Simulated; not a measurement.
# HfS2 (P-3m1): a series of runs

One crystal, HfS2, is run at these levels: LDA; tasks: single point, equation of state.

Everything below comes from runs of the program. Logs are shortened: lines on timing, memory, paths and dates and some standing lists are left out, and cuts for length are marked.

### 1 The structure

It takes space group P-3m1 (No. 164, trigonal). Conventional cell: a = 3.640 Å, b = 3.640 Å, c = 6.056 Å, α = 90.00°, β = 90.00°, γ = 120.00°. Hf (site symmetry -3m) is surrounded by 6 S at 2.54 Å. Around S (site symmetry 3m) lie 3 Hf at 2.54 Å.

The cell is a database's computed one.

### 2 Single point, LDA, 21.77 Å³/atom (volume scaled by 0.94)

input.yaml reads:

```yaml
crystal:
  lattice:
    - [3.5653644711, 0.0, 0.0]
    - [-1.7826822356, 3.0876962057, 0.0]
    - [0.0, 0.0, 5.9319448761]
  atoms:
    - { symbol: Hf, position: [0.0, 0.0, 0.0] }
    - { symbol: S, position: [0.3333333333, 0.6666666667, 0.23604795] }
    - { symbol: S, position: [0.6666666667, 0.3333333333, 0.76395205] }
hamiltonian:
  xc: lda
  pseudopotentials: { kind: paw }
kpoints:
  mp_grid: { grid: [8, 8, 5] }
scf:
  occupations: { method: fermi_dirac, width: 0.05 }
output:
  forces: true
  stress: true
  eigenvalues: true
```

Potentials or basis: built-in PAW.

Launch:

```sh
dft run input.yaml --threads 2 --pin off --max-ram 5120MiB --backend cpu --events-out ev --progress --plain --runs-dir out
```

Log:

```text
Warning: RAYON_NUM_THREADS=2 ignored (pool sized by the plan → 2); use --threads N
Engine: dft, x86_64-unknown-linux-gnu
Pseudopotentials: kind: paw
Pseudopotential: Hf, paw, valence charge 26, recommended cutoff 420 eV (normal), Hf.paw
Pseudopotential: S, paw, valence charge 6, recommended cutoff 420 eV (normal), S.paw
Functional definition: SPW92
  exchange = slater_x
  correlation = pw_c
Crystal: 3 atoms, lattice volume = 65.303 Å³
Basis set: ecut = 420 eV, 1285 PW (Γ)
Bands: 23, of which v1, the nominal top of the filled ones, is band 19 counted from 1 (18 counted from 0)
Symmetry: 12 space group operations
Space group: P-3m1 (ITA 164), of the structure as read, at distance tolerance 4.0e-5 Å
k-points: 40 of 320
Non-local potential: Hf, projectors of the file, l = 0: 3, l = 1: 2, l = 2: 2, l = 3: 3
Non-local potential: S, projectors of the file, l = 0: 2, l = 1: 2, l = 2: 2
PAW form: soft (Blöchl's): semilocal exchange-correlation on the pseudo side does not see the compensation charge
PAW frozen core: Hf, regenerated for the run's functional, and the local potential with it (the file was generated under x = pbe(κ = 0.804, μ = 0.2195149727645171), c = pbe(β = 0.06672455060314922))
PAW frozen core: S, regenerated for the run's functional, and the local potential with it (the file was generated under x = pbe(κ = 0.804, μ = 0.2195149727645171), c = pbe(β = 0.06672455060314922))
PAW one-centre angular grid: Hf, 590 points (default); XC on 64 Gauss nodes
PAW one-centre angular grid: S, 110 points (default); XC on 64 Gauss nodes
Initial density: superposition of atomic densities (neutral atoms: chi_scale 0, normalization atom), corrected by the library's trained network
Initial wavefunctions: pseudopotential atomic-orbital guess
Functional: x = slater, c = lda
SCF iter   1: F=—  HF=-17220.652219 eV  |F-HF|=—  |Δ(HF+E_count)|=         —  Δρ=7.02e-3  dr2=5.05e-2  ethr=1.77e-3  ⟨swp⟩=5.6  Hψ=3917  notcnv=0
preconditioner: auto → Resta (q_TF=auto, 2.493 Å⁻¹)  ε∞=5.6  [insulator: Δε(μ)=0.868 eV  Ē_g=11.735 eV  σ=0.050 eV  W_gap=1.00  n_scr=22 (ndim 8)  ℏωp=25.2 eV  f_vac=0.094  D(μ)=0.00/eV (n_scr^D=0)  ε∞_Penn≈5.6]
SCF iter   2: F=—  HF=-17220.642049 eV  |F-HF|=—  |Δ(HF+E_count)|=   1.02e-2  Δρ=3.11e-3  dr2=4.27e-3  ethr=1.33e-4  ⟨swp⟩=2.3  Hψ=1497  notcnv=0
SCF iter   3: F=—  HF=-17220.641051 eV  |F-HF|=—  |Δ(HF+E_count)|=   9.98e-4  Δρ=1.30e-3  dr2=8.53e-4  ethr=1.12e-5  ⟨swp⟩=2.0  Hψ=1244  notcnv=0
SCF iter   4: F=—  HF=-17220.640799 eV  |F-HF|=—  |Δ(HF+E_count)|=   2.51e-4  Δρ=5.72e-4  dr2=2.26e-4  ethr=2.25e-6  ⟨swp⟩=2.2  Hψ=1589  notcnv=0
SCF iter   5: F=—  HF=-17220.640780 eV  |F-HF|=—  |Δ(HF+E_count)|=   1.97e-5  Δρ=1.15e-4  dr2=1.78e-5  ethr=5.94e-7  ⟨swp⟩=2.5  Hψ=1506  notcnv=0
SCF iter   6: F=—  HF=-17220.640779 eV  |F-HF|=—  |Δ(HF+E_count)|=   7.51e-7  Δρ=2.78e-5  dr2=9.70e-7  ethr=4.68e-8  ⟨swp⟩=2.0  Hψ=1154  notcnv=0
SCF iter   7: F=-17220.640779 eV  HF=-17220.640779 eV  |F-HF|=2.83e-9  |Δ(HF+E_count)|=   3.75e-7  Δρ=6.81e-6  dr2=4.61e-8  ethr=2.63e-10  ⟨swp⟩=3.2  Hψ=3777  notcnv=0
SCF 1 converged in 7 iterations: F = -17220.640779 eV  dr2 = 4.61e-8
SCF converged after 7 iterations
Free energy (F): -17220.640779 eV
Harris-Foulkes:  -17220.640779 eV  (|F-HF|=2.83e-9)
Internal energy: -17220.640775 eV  (E = F + TS)
E sigma→0 (E₀):  -17220.640777 eV
Entropy (-TS):   -0.000004 eV (-0.001 meV/atom)
Fermi energy:    9.589731 eV
--- Per-component energies (eV) ---
  E_band       = -204.105751
  E_kinetic    = 639.823408
  E_local      = -8369.102405  (includes V_loc(G=0)·N_el)
  E_nonlocal   = -1172.854434
  E_hartree    = 3868.736389
  E_xc         = -491.165391
  E_vxc        = -443.458741  (∫ρ·V_xc dr)
  E_paw        = -7823.425212  (= ΣΔE_a)
  E_vpaw       = 1404.014959  (= ΣTr[D̂ρ^β])
  E_aug_tail   = 0.000002  (compensation charges beyond the density's cutoff)
  E_ewald      = -3875.416770
  E_core_change = 2.763638  (= ΣΔE_core)
  E_smearing   = -0.000004  (= −TS)
  E_closure    = 0.000000  (closes the sum)
  Σ components = -17220.640779   (vs F -17220.640779, Δ=0.00e0)
--- Forces (eV/Å), atoms counted from 1 ---
  atom   1  Hf     0.00000000     0.00000000     0.00000000
  atom   2  S      0.00000000    -0.00000000     0.58096391
  atom   3  S      0.00000000     0.00000000    -0.58096391
  max |Σ_I F_I| component: 9.25e-18 eV/Å
--- Stress (GPa, compression-positive) ---
        1.925521       0.000000      -0.000000
        0.000000       1.925521       0.000000
       -0.000000       0.000000       2.650892
  P = ⅓ Tr σ = 2.1673 GPa (21.673 kbar)
--- Band table (eV; the first three rows and the last of 40) ---
  k-point 0: bands = ["-52.6578", "-21.4081", "-21.2768", "-21.2768", "-4.2413", "-2.9281", "-2.6608", "-2.6457", "-2.6457", "-2.6302", "-2.6302", "-2.6173", "-2.0456", "4.1359", "6.0773", "6.0773", "9.0150", "9.0995", "9.0995", "10.9351", "10.9351", "11.6714", "14.6984"]
  k-point 1: bands = ["-52.6578", "-21.4082", "-21.2768", "-21.2768", "-4.1842", "-2.9580", "-2.6608", "-2.6457", "-2.6457", "-2.6302", "-2.6302", "-2.6173", "-2.1303", "4.4240", "6.0868", "6.0868", "8.4131", "9.0633", "9.0633", "10.9227", "10.9227", "11.8700", "14.9146"]
  k-point 2: bands = ["-52.6578", "-21.4083", "-21.2768", "-21.2768", "-4.0760", "-3.0278", "-2.6608", "-2.6457", "-2.6457", "-2.6302", "-2.6302", "-2.6173", "-2.2569", "5.0422", "6.1023", "6.1023", "7.4391", "9.0059", "9.0059", "10.9022", "10.9022", "12.0321", "15.1700"]
  k-point 39: bands = ["-52.6480", "-21.4823", "-21.4135", "-21.3518", "-2.8402", "-2.8313", "-2.6498", "-2.6457", "-2.6424", "-2.6376", "-2.6264", "-2.4030", "-2.1738", "4.6254", "5.2487", "5.7673", "6.7545", "7.0943", "7.4714", "11.4510", "12.5511", "12.8005", "14.8567"]
```

It took 1.3 s on 2 threads of Intel Xeon Platinum 8488C (Sapphire Rapids), shared host; peak memory 0.42 GiB.

What came out:

```yaml
Free_energy: -17220.6408 eV
Pressure: 2.2 GPa
Largest_force: 0.581 eV/Å
Band_gap_on_the_k_mesh: 0.97 eV, indirect (least direct gap 1.72 eV)
```

Caveat: odd divisions of the mesh miss points on the zone boundary, where band edges often lie, so the gap on the mesh can be too wide; spin-orbit coupling is left out, which moves the levels of the heavy elements; the PAW data sets come from PBE, with cores solved anew for the run's functional, which leaves a small shift of forces and pressure.

### 3 Single point, LDA, 22.23 Å³/atom (volume scaled by 0.96)

input.yaml, as its differences from that of step 2:

```diff
@@ -2,5 +2,5 @@
   lattice:
-    - [3.5653644711, 0.0, 0.0]
-    - [-1.7826822356, 3.0876962057, 0.0]
-    - [0.0, 0.0, 5.9319448761]
+    - [3.5904734989, 0.0, 0.0]
+    - [-1.7952367494, 3.1094412616, 0.0]
+    - [0.0, 0.0, 5.9737205122]
   atoms:
```

Potentials or basis: built-in PAW.

Launch:

```sh
dft run input.yaml --threads 2 --pin off --max-ram 5120MiB --backend cpu --events-out ev --progress --plain --runs-dir out
```

Run time: 1.8 s. Hardware: 2 threads of Intel Xeon Platinum 8488C (Sapphire Rapids), shared host; peak memory 0.42 GiB.

It converged, with:

| Quantity | Value |
| --- | --- |
| Free energy | -17220.6497 eV |
| Pressure | -0.1 GPa |
| Largest force | 0.297 eV/Å |
| Band gap on the k mesh | 1.00 eV, indirect (least direct gap 1.73 eV) |

Caveat: odd divisions of the mesh miss points on the zone boundary, where band edges often lie, so the gap on the mesh can be too wide; spin-orbit coupling is left out, which moves the levels of the heavy elements; the PAW data sets come from PBE, with cores solved anew for the run's functional, which leaves a small shift of forces and pressure.

### 4 Single point, LDA, 22.69 Å³/atom (volume scaled by 0.98)

input.yaml, as its differences from that of step 3:

```diff
@@ -2,5 +2,5 @@
   lattice:
-    - [3.5904734989, 0.0, 0.0]
-    - [-1.7952367494, 3.1094412616, 0.0]
-    - [0.0, 0.0, 5.9737205122]
+    - [3.6152361676, 0.0, 0.0]
+    - [-1.8076180838, 3.1308863618, 0.0]
+    - [0.0, 0.0, 6.0149198866]
   atoms:
@@ -20 +20,5 @@
   eigenvalues: true
+  write_density: true
+  write_potential: true
+  elf: true
+  volumetric_format: npy
```

Launch:

```sh
dft run input.yaml --threads 2 --pin off --max-ram 5120MiB --backend cpu --events-out ev --progress --plain --runs-dir out
```

It took 2 s on 2 threads of Intel Xeon Platinum 8488C (Sapphire Rapids), shared host; peak memory 0.42 GiB.

The run converged. Its results:

| Property | Result |
| --- | --- |
| Free energy | -17220.6401 eV |
| Pressure | -2.1 GPa |
| Largest force | 0.033 eV/Å |
| Band gap on the k mesh | 1.02 eV, indirect (least direct gap 1.75 eV) |

Caveat: odd divisions of the mesh miss points on the zone boundary, where band edges often lie, so the gap on the mesh can be too wide; spin-orbit coupling is left out, which moves the levels of the heavy elements; the PAW data sets come from PBE, with cores solved anew for the run's functional, which leaves a small shift of forces and pressure.

### 5 Single point, LDA, 23.16 Å³/atom

input.yaml, as its differences from that of step 4:

```diff
@@ -2,5 +2,5 @@
   lattice:
-    - [3.6152361676, 0.0, 0.0]
-    - [-1.8076180838, 3.1308863618, 0.0]
-    - [0.0, 0.0, 6.0149198866]
+    - [3.63966418, 0.0, 0.0]
+    - [-1.81983209, 3.1520416411, 0.0]
+    - [0.0, 0.0, 6.05556247]
   atoms:
```

Launch:

```sh
dft run input.yaml --threads 2 --pin off --max-ram 5120MiB --backend cpu --events-out ev --progress --plain --runs-dir out
```

Run time: 2.1 s. Hardware: 2 threads of Intel Xeon Platinum 8488C (Sapphire Rapids), shared host; peak memory 0.43 GiB.

Results (log left out):

```yaml
Free_energy: -17220.6138 eV
Pressure: -3.9 GPa
Largest_force: 0.212 eV/Å
Band_gap_on_the_k_mesh: 1.04 eV, indirect (least direct gap 1.76 eV)
```

Caveat: odd divisions of the mesh miss points on the zone boundary, where band edges often lie, so the gap on the mesh can be too wide; spin-orbit coupling is left out, which moves the levels of the heavy elements; the PAW data sets come from PBE, with cores solved anew for the run's functional, which leaves a small shift of forces and pressure.

### 6 Single point, LDA, 23.62 Å³/atom (volume scaled by 1.02)

input.yaml, as its differences from that of step 5:

```diff
@@ -2,5 +2,5 @@
   lattice:
-    - [3.63966418, 0.0, 0.0]
-    - [-1.81983209, 3.1520416411, 0.0]
-    - [0.0, 0.0, 6.05556247]
+    - [3.6637686188, 0.0, 0.0]
+    - [-1.8318843094, 3.1729166974, 0.0]
+    - [0.0, 0.0, 6.0956667015]
   atoms:
```

Potentials or basis: built-in PAW.

Launch:

```sh
dft run input.yaml --threads 2 --pin off --max-ram 5120MiB --backend cpu --events-out ev --progress --plain --runs-dir out
```

Run time: 2.3 s. Hardware: 2 threads of Intel Xeon Platinum 8488C (Sapphire Rapids), shared host; peak memory 0.42 GiB.

The run converged. Its results:

```
Free energy            : -17220.5725 eV
Pressure               : -5.6 GPa
Largest force          : 0.440 eV/Å
Band gap on the k mesh : 1.06 eV, indirect (least direct gap 1.76 eV)
```

Caveat: odd divisions of the mesh miss points on the zone boundary, where band edges often lie, so the gap on the mesh can be too wide; spin-orbit coupling is left out, which moves the levels of the heavy elements; the PAW data sets come from PBE, with cores solved anew for the run's functional, which leaves a small shift of forces and pressure.

### 7 Single point, LDA, 24.08 Å³/atom (volume scaled by 1.04)

input.yaml, as its differences from that of step 6:

```diff
@@ -2,5 +2,5 @@
   lattice:
-    - [3.6637686188, 0.0, 0.0]
-    - [-1.8318843094, 3.1729166974, 0.0]
-    - [0.0, 0.0, 6.0956667015]
+    - [3.6875599907, 0.0, 0.0]
+    - [-1.8437799954, 3.1935206299, 0.0]
+    - [0.0, 0.0, 6.1352500619]
   atoms:
```

Launch:

```sh
dft run input.yaml --threads 2 --pin off --max-ram 5120MiB --backend cpu --events-out ev --progress --plain --runs-dir out
```

Wall time 2 s (2 threads of Intel Xeon Platinum 8488C (Sapphire Rapids), shared host); peak memory 0.43 GiB.

It converged, with:

- Free energy: -17220.5177 eV
- Pressure: -7.0 GPa
- Largest force: 0.652 eV/Å
- Band gap on the k mesh: 1.08 eV, indirect (least direct gap 1.77 eV)

Caveat: odd divisions of the mesh miss points on the zone boundary, where band edges often lie, so the gap on the mesh can be too wide; spin-orbit coupling is left out, which moves the levels of the heavy elements; the PAW data sets come from PBE, with cores solved anew for the run's functional, which leaves a small shift of forces and pressure.

### 8 Single point, LDA, 24.55 Å³/atom (volume scaled by 1.06)

input.yaml, as its differences from that of step 7:

```diff
@@ -2,5 +2,5 @@
   lattice:
-    - [3.6875599907, 0.0, 0.0]
-    - [-1.8437799954, 3.1935206299, 0.0]
-    - [0.0, 0.0, 6.1352500619]
+    - [3.7110482672, 0.0, 0.0]
+    - [-1.8555241336, 3.2138620741, 0.0]
+    - [0.0, 0.0, 6.1743291414]
   atoms:
@@ -20,5 +20 @@
   eigenvalues: true
-  write_density: true
-  write_potential: true
-  elf: true
-  volumetric_format: npy
```

Launch:

```sh
dft run input.yaml --threads 2 --pin off --max-ram 5120MiB --backend cpu --events-out ev --progress --plain --runs-dir out
```

Wall time 1.6 s (2 threads of Intel Xeon Platinum 8488C (Sapphire Rapids), shared host); peak memory 0.42 GiB.

The run converged. Its results:

| Property | Result |
| --- | --- |
| Free energy | -17220.4508 eV |
| Pressure | -8.4 GPa |
| Largest force | 0.848 eV/Å |
| Band gap on the k mesh | 1.10 eV, indirect (least direct gap 1.77 eV) |

Caveat: odd divisions of the mesh miss points on the zone boundary, where band edges often lie, so the gap on the mesh can be too wide; spin-orbit coupling is left out, which moves the levels of the heavy elements; the PAW data sets come from PBE, with cores solved anew for the run's functional, which leaves a small shift of forces and pressure.

### 9 Equation of state, LDA

Potentials or basis: built-in PAW.

No new run: the results of the series are fitted here.

Results:

```yaml
Equilibrium_volume: 22.21 Å³/atom
Bulk_modulus_at_fixed_shape_and_positions: 103 GPa
Pressure_derivative_of_the_bulk_modulus: 4.0
```

Energy against volume, from the lowest point:
```tsv
volume (Å³/atom)	energy (meV/atom)
21.768	2.96
22.231	0.00
22.694	3.20
23.157	11.96
23.620	25.72
24.084	43.98
24.547	66.30
```

Caveat: the cell was scaled at fixed shape and fractional positions, which overstates the stiffness of a crystal with free parameters, most of all of layers and chains. The run has no spin-orbit coupling, so splittings on Hf are missing.
